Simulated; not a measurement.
## Does relaxation matter for the field gradients of Si3N4 with Al replacing Si?

Start: a supercell of Si3N4 (space group P6_3) built from a COD entry, with all atoms left at the host's positions.

```
Al Si N
1.0
     7.59500    0.00000    0.00000
    -3.79750    6.57746    0.00000
     0.00000    0.00000    8.70690
Al Si N
1 17 24
Cartesian
  5.1760 1.1471 0.7256
  5.1760 1.1471 3.6279
  5.1760 1.1471 6.5302
  1.5946 5.0561 2.1767
  1.5946 5.0561 5.0790
  1.5946 5.0561 7.9813
  4.0136 3.9090 0.7256
  4.0136 3.9090 3.6279
  4.0136 3.9090 6.5302
  -1.3785 5.4304 2.1767
  -1.3785 5.4304 5.0790
  -1.3785 5.4304 7.9813
  2.2029 1.5214 0.7256
  2.2029 1.5214 3.6279
  2.2029 1.5214 6.5302
  -0.2161 2.6685 2.1767
  -0.2161 2.6685 5.0790
  -0.2161 2.6685 7.9813
  -1.0257 2.1673 0.7691
  -1.0257 2.1673 3.6714
  -1.0257 2.1673 6.5737
  5.2052 0.1954 2.2203
  5.2052 0.1954 5.1226
  5.2052 0.1954 8.0249
  2.4334 4.6055 0.7691
  2.4334 4.6055 3.6714
  2.4334 4.6055 6.5737
  4.8232 4.4102 2.2203
  4.8232 4.4102 5.1226
  4.8232 4.4102 8.0249
  -1.4077 6.3821 0.7691
  -1.4077 6.3821 3.6714
  -1.4077 6.3821 6.5737
  1.3641 1.9719 2.2203
  1.3641 1.9719 5.1226
  1.3641 1.9719 8.0249
  0.0000 4.3850 0.6803
  0.0000 4.3850 3.5826
  0.0000 4.3850 6.4849
  3.7975 2.1925 2.1314
  3.7975 2.1925 5.0337
  3.7975 2.1925 7.9360
```

Atoms are numbered from 1 in the order listed; like atoms form one site, named after its first atom.

Level of theory: DFT, PBE, plane waves and PAW, scalar-relativistic, 420 eV cutoff, Γ-centred 3×3×2 k-points, Fermi–Dirac smearing 0.01 eV, cell charge -1.

The largest force at the start is 5.8 eV/Å. Relaxing the ions at fixed cell moves them by 1.205 Å at most (atom 37, N) and 0.486 Å rms.

| site | atom | moved (Å) | first shell before | first shell after | V_zz before (10²¹ V/m²) | η before |
| --- | --- | --- | --- | --- | --- | --- |
| Al | 1 | 0.223 | 3 N at 1.70–1.77 Å | 4 N at 1.82 Å | 6.37 | 0.39 |
| Si7 | 7 | 0.221 | 3 N at 1.70–1.77 Å | 4 N at 1.69–1.75 Å | 5.53 | 0.45 |
| Si10 | 10 | 0.219 | 3 N at 1.70–1.77 Å | 4 N at 1.72–1.74 Å | 5.74 | 0.45 |
| Si12 | 12 | 0.221 | 3 N at 1.70–1.77 Å | 4 N at 1.72–1.74 Å | 5.70 | 0.42 |
| Si13 | 13 | 0.222 | 3 N at 1.70–1.77 Å | 4 N at 1.69–1.75 Å | 5.55 | 0.44 |
| Si18 | 18 | 0.230 | 3 N at 1.70–1.77 Å | 4 N at 1.69–1.74 Å | 6.18 | 0.25 |
| N19 | 19 | 0.185 | 2 Si at 1.70–1.77 Å, 1 Al at 1.73 Å | 2 Si at 1.69 Å, 1 Al at 1.82 Å | 4.89 | 0.66 |
| N24 | 24 | 0.100 | 1 Al at 1.70 Å, 2 Si at 1.73–1.77 Å | 2 Si at 1.68–1.69 Å, 1 Al at 1.82 Å | -3.43 | 0.90 |
| N25 | 25 | 0.182 | 3 Si at 1.70–1.77 Å | 3 Si at 1.73 Å | -4.65 | 0.36 |
| N35 | 35 | 0.176 | 3 Si at 1.70–1.77 Å | 3 Si at 1.74 Å | -4.72 | 0.33 |
| N37 | 37 | 1.205 | 6 Si at 2.23–2.29 Å | 3 Si at 1.72–1.73 Å | 4.92 | 0.29 |
| N38 | 38 | 1.169 | 6 Si at 2.23–2.29 Å | 3 Si at 1.72–1.73 Å | 4.62 | 0.13 |
| N39 | 39 | 1.187 | 6 Si at 2.23–2.29 Å | 3 Si at 1.73 Å | 4.60 | 0.13 |
| N40 | 40 | 1.190 | 1 Al at 2.23 Å, 5 Si at 2.23–2.29 Å | 2 Si at 1.69 Å, 1 Al at 1.82 Å | 4.82 | 0.52 |
| N41 | 41 | 1.171 | 6 Si at 2.23–2.29 Å | 3 Si at 1.72–1.73 Å | 4.35 | 0.12 |
| N42 | 42 | 1.201 | 5 Si at 2.23–2.29 Å, 1 Al at 2.29 Å | 3 Si at 1.72–1.73 Å | 4.57 | 0.38 |

**Question.** How do the gradients change?

**Answer.** 

```json
{"site": "Al", "atom": "1", "V_zz after": "0.92", "η after": "0.13", "change of V_zz": "–"}
{"site": "Si7", "atom": "7", "V_zz after": "-2.20", "η after": "0.33", "change of V_zz": "-7.73"}
{"site": "Si10", "atom": "10", "V_zz after": "1.24", "η after": "0.68", "change of V_zz": "–"}
{"site": "Si12", "atom": "12", "V_zz after": "1.22", "η after": "0.68", "change of V_zz": "–"}
{"site": "Si13", "atom": "13", "V_zz after": "2.26", "η after": "0.98", "change of V_zz": "–"}
{"site": "Si18", "atom": "18", "V_zz after": "-1.86", "η after": "0.95", "change of V_zz": "–"}
{"site": "N19", "atom": "19", "V_zz after": "-3.65", "η after": "0.87", "change of V_zz": "–"}
{"site": "N24", "atom": "24", "V_zz after": "-3.17", "η after": "0.82", "change of V_zz": "+0.26"}
{"site": "N25", "atom": "25", "V_zz after": "-4.90", "η after": "0.19", "change of V_zz": "-0.25"}
{"site": "N35", "atom": "35", "V_zz after": "-4.92", "η after": "0.03", "change of V_zz": "-0.20"}
{"site": "N37", "atom": "37", "V_zz after": "-4.75", "η after": "0.15", "change of V_zz": "-9.67"}
{"site": "N38", "atom": "38", "V_zz after": "-4.76", "η after": "0.14", "change of V_zz": "-9.38"}
{"site": "N39", "atom": "39", "V_zz after": "-4.94", "η after": "0.03", "change of V_zz": "-9.54"}
{"site": "N40", "atom": "40", "V_zz after": "-3.37", "η after": "0.95", "change of V_zz": "-8.19"}
{"site": "N41", "atom": "41", "V_zz after": "-4.84", "η after": "0.07", "change of V_zz": "-9.19"}
{"site": "N42", "atom": "42", "V_zz after": "-4.83", "η after": "0.07", "change of V_zz": "-9.40"}
```

The largest change of V_zz along a kept axis is on N37, from 4.92 to -4.75. In per cent, |V_zz| changes by -7 to +5 on N (all sites that start above 0.5, bar those whose gradient vanishes or changes sign or whose main axis turns by over 40°). Where |V_zz| stays above 0.1 and the axes keep their order, η moves most on N42, from 0.38 to 0.07. On N37, N40, N38, N23 (not all in the table) V_xx and V_yy change places (or their axes turn by over 50°), so the two values of η hide a larger change. V_zz changes sign on Si7 (same axis), N37 (same axis), N40 (same axis), N38 (same axis), N39 (same axis), N42 (same axis), N41 (same axis). On Al, Si18, Si10, Si12, Si13, N19, Si16, Si6 and 11 more sites (not all in the table) the largest principal value lies along another axis in the second run, so the two V_zz can't be compared directly. The table leaves out 26 of the 42 sites, with |V_zz| up to 6.28; their tensors move by 6.45 at most along any direction. The statements above cover all sites. The host's own positions weren't relaxed first, so part of the change far from the defect can be the host's relaxation.

The defect repeats with the cell of 42 atoms, so it feels its images: sites between two images don't show the values beside a lone defect, and zeros or small values of η there can come from the images' arrangement. N and Si carry a gradient in the pure host already, so the values there aren't the defect's effect alone. A uniform background compensates the cell's charge.
Before: Forces reach 2.5 eV/Å even beyond 5.5 Å from the defect, so the host's positions may themselves be off equilibrium. The neighbours have not yet relaxed around the defect (largest force 5.8 eV/Å), so the values at and beside it are those of a strained start, not of the defect in a real crystal.
After: The cell keeps the host's lattice, where the PBE pressure is 7 GPa (in a charged cell this depends on the convention for the mean potential).

Time and hardware: of two timed runs behind this (inputs of 42 atoms), the shorter took 2 min of wall time and the longer 12 min, on one thread of Arm Neoverse V2. Launch command: `dft run input.yaml --threads 1 --pin off --max-ram 3072MiB --backend cpu --events-out ev --progress --plain --runs-dir out`. The machines were shared with other jobs. The program was a development build.
